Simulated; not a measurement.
Calculated electric field gradients for K₂LiH₆N₃

The cell is a computed structure from the Materials Project (it need not be an observed phase).

```cif
data_K2LiH6N3
_symmetry_space_group_name_H-M 'P4_2/m'
_symmetry_Int_Tables_number 84
_cell_length_a 7.0041
_cell_length_b 7.0041
_cell_length_c 12.0058
_cell_angle_alpha 90.000
_cell_angle_beta 90.000
_cell_angle_gamma 90.000
loop_
_atom_site_label
_atom_site_type_symbol
_atom_site_symmetry_multiplicity
_atom_site_Wyckoff_symbol
_atom_site_fract_x
_atom_site_fract_y
_atom_site_fract_z
K1 K 4 i 0.0000 0.5000 0.3474
K5 K 2 a 0.0000 0.0000 0.5000
K7 K 2 f 0.5000 0.5000 0.2500
Li Li 4 j 0.6433 0.3522 0.5000
H13 H 8 k 0.6792 0.7250 0.4330
H21 H 8 k 0.8182 0.1610 0.2928
H29 H 8 k 0.6533 0.0820 0.3735
N37 N 4 j 0.7067 0.6380 0.5000
N41 N 8 k 0.7206 0.2066 0.3510
```

One atom of each set is listed.

Level of theory: DFT, PBE, plane waves and PAW, scalar-relativistic, 420 eV cutoff, Γ-centred 4×4×3 k-points, Fermi–Dirac smearing 0.02 eV.

V_zz is the principal component of the electric field gradient with the largest magnitude, η = (V_xx − V_yy)/V_zz and C_Q = eQV_zz/h.

41K: I = 3/2, Q = 73.40 mb; ⁶Li: I = 1, Q = -0.8080 mb; ²H: I = 1, Q = 2.858 mb; ¹⁴N: I = 1, Q = 20.44 mb. Nuclear quadrupole moments: year-2017 set (Pyykkö).

Q: Which values are expected at the nuclei?

A: 

| site | atoms | first shell | V_zz (10²¹ V/m²) | η | C_Q (MHz) |
| --- | --- | --- | --- | --- | --- |
| K1 | 4 | 6 N at 2.84–3.19 Å | -1.32 | 0.53 | -2.34 |
| K5 | 2 | 6 N at 3.02–3.26 Å | -3.04 | 0.20 | -5.40 |
| K7 | 2 | 4 N at 2.84 Å | 2.05 | 0.00 | 3.63 |
| Li | 4 | 4 N at 2.05–2.45 Å | 0.14 | 0.83 | -0.003 |
| H13 | 8 | 1 N at 1.03 Å | 3.74 | 0.12 | 0.258 |
| H21 | 8 | 1 N at 1.03 Å | 3.75 | 0.13 | 0.259 |
| H29 | 8 | 1 N at 1.03 Å | 3.75 | 0.12 | 0.259 |
| N37 | 4 | 2 H at 1.03 Å, 1 Li at 2.05 Å; also 1 Li at 2.45 Å, 3 K at 2.92–3.26 Å | -7.14 | 0.86 | -3.53 |
| N41 | 8 | 2 H at 1.03 Å, 1 Li at 2.13 Å; also 4 K at 2.84–3.19 Å | -7.71 | 0.77 | -3.81 |

An axis of threefold or higher order runs through K7, so V_zz lies along it and η is zero. At H13, H21 and H29 V_zz points along its bond to N (within 2°) in each case.

With these PAW files V_zz is typically within 2 to 3 % of all-electron values, but misses above 10 % occur on Li.

Hardware: 1 thread of Arm Neoverse V1 (aarch64; 8 cores open to the job, memory cap 2.5 GiB, no GPU), a shared host with a load of 0.9 a core. Wall time 2 min, CPU time 2 min, peak memory 1.2 GiB.
